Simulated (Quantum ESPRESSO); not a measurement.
SbAs:

```
Sb As
1.0
     2.03271    1.17359    3.71659
    -2.03271    1.17359    3.71659
     0.00000   -2.34718    3.71659
Sb As
1 1
Direct
  0.77090 0.77090 0.77090
  0.22910 0.22910 0.22910
```

The cell is a database's computed one.

| Property | Result |
| --- | --- |
| Program | Quantum ESPRESSO 7.5 |
| Task | single point |
| Functional | PBEsol |
| Potentials or basis | GBRV 1.5 PBEsol |
| Cutoff | 612 eV |
| Density cutoff | 4898 eV |
| k mesh | 8 × 8 × 8 |
| Occupations | fermi-dirac, width 0.05 eV |
| Spin | no spin polarisation |

On this cell: pressure -1.7 GPa; largest force 0.128 eV/Å; band gap on the k mesh none (metal or under the smearing width).

The same run follows on a disturbed copy (atoms moved at random, drawn with an rms of 0.05 Å):

```
Sb As
1.0
     2.03271    1.17359    3.71659
    -2.03271    1.17359    3.71659
     0.00000   -2.34718    3.71659
Sb As
1 1
Direct
  0.77321 0.74806 0.78539
  0.22505 0.23383 0.22833
```

Problem. What changes?

Solution. The energy (extrapolated to zero smearing) moves by +7.0 meV/atom; pressure -1.9 GPa; largest force 0.347 eV/Å; band gap on the k mesh none (metal or under the smearing width).

Forces on the atoms (eV/Å):
```
Sb  -0.269  0.212 -0.052
As   0.269 -0.212  0.052
```

Stress tensor (GPa, compression positive):
```
-1.13 -0.56  1.26
-0.56 -1.93 -1.03
 1.26 -1.03 -2.66
```

Of two timed runs behind this (PBEsol single point; inputs of 2 atoms), the shorter needed 26 s of wall time and the longer 63 s, on 2 MPI ranks of Arm Neoverse V1 or Arm Neoverse V2. Launch command of the longer: `OMP_NUM_THREADS=1 mpirun -n 2 pw.x -nk 2 -in pw.in > pw.out`. The hosts were shared with other jobs.
